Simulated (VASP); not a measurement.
SrFeO3:

```xyz
5
Lattice="3.8288 0.0000 0.0000 0.0000 3.8288 0.0000 0.0000 0.0000 3.8288" Properties=species:S:1:pos:R:3 pbc="T T T"
Sr    0.0000    0.0000    0.0000
Fe    1.9144    1.9144    1.9144
O     1.9144    1.9144    0.0000
O     1.9144    0.0000    1.9144
O     0.0000    1.9144    1.9144
```

The cell is a database's computed one.

Base run:

- Program: VASP 6.6.1
- Functional: r2SCAN
- Potentials or basis: VASP PAW PBE potentials, release 64 (Sr_sv, Fe, O)
- Cutoff: 520 eV
- k mesh: 5 × 5 × 5
- Occupations: fermi-dirac, width 0.05 eV
- Spin: collinear spin, ferromagnetic start
- Starting moments: [0.0, 3.0, 0.0, 0.0, 0.0] μB

Its results: pressure 0.1 GPa; net moment 3.78 μB per cell; site moments Sr +0.01; Fe +3.27; O +0.12 μB.

Q: The run is repeated on the same cell with these changes: functional from r2SCAN to SCAN. What comes out?

A: Pressure -1.0 GPa; net moment 3.77 μB per cell; site moments Sr -0.00; Fe +3.25; O +0.13 μB.

Caveats: the PAW data sets were made with another functional, which shifts forces and pressure a little; a cell with one magnetic atom can't hold antiferromagnetic order, which such compounds often take.

Wall times with 5 atoms in the input: r2SCAN band structure, 4.3 min; SCAN band structure, 7.2 min. They ran on one MPI rank of Intel Xeon Platinum 8559C (Emerald Rapids). Launch command: `mpirun -np 1 vasp_std > vasp.out`. The times give a sense of scale, and aren't a controlled comparison. The hosts were shared, so the times are rough.
